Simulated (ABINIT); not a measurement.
A run of ABINIT 10.8.3 (patched build):

File run.py:

```python
import json, os
import numpy as np
from ase.units import GPa
from ase.calculators.abinit import Abinit, AbinitProfile
from ase import Atoms

atoms = Atoms(['Pd', 'Pd', 'Ti'],
              cell=[[-1.637398, 1.637398, 4.388233], [1.637398, -1.637398, 4.388233], [1.637398, 1.637398, -4.388233]],
              scaled_positions=[[0.343135, 0.343135, 0.0], [0.656865, 0.656865, 0.0], [0.0, 0.0, 0.0]],
              pbc=True)

profile = AbinitProfile(command='abinit', pp_paths=[os.path.abspath('pseudos')])
params = dict(
    pps='pawxml', xc='PBE',
    ecut=598.6505,
    pawecutdg=1197.301,
    kptopt=1,
    ngkpt=[11, 11, 11],
    nshiftk=1,
    shiftk=[0.0, 0.0, 0.0],
    ixc=11,
    nband=29,
    occopt=3,
    tsmear=0.05,
    nstep=100,
    tolvrs=1e-09,
    prtwf=0,
    prtden=0,
)

atoms.calc = Abinit(profile=profile, directory='run', **params)
energy = atoms.get_potential_energy()
forces = atoms.get_forces()
stress = atoms.get_stress()
print(f'energy {energy:.6f} eV')
print('forces (eV/A)')
print(np.round(forces, 5))
print('stress (GPa, Voigt, tension positive)', np.round(stress / GPa, 4))
json.dump(dict(energy=energy, forces=forces.tolist(), stress=stress.tolist(), cell=atoms.cell.tolist(), frac=atoms.get_scaled_positions(wrap=False).tolist()), open('results.json', 'w'))
```

Potentials or basis: JTH PAW PBE v2.0.

Launch:

```bash
$ python run.py
```

Hardware: 1 thread of Arm Neoverse V2 (shared host).

Task: How long does it take, and how much memory?

Result: Wall time 10 min on 1 thread of Arm Neoverse V2, with other jobs on the host, peak memory 0.36 GiB. Counts: scf iterations 31, mpi ranks 1, k points 126, bands 29, plane waves 1593.
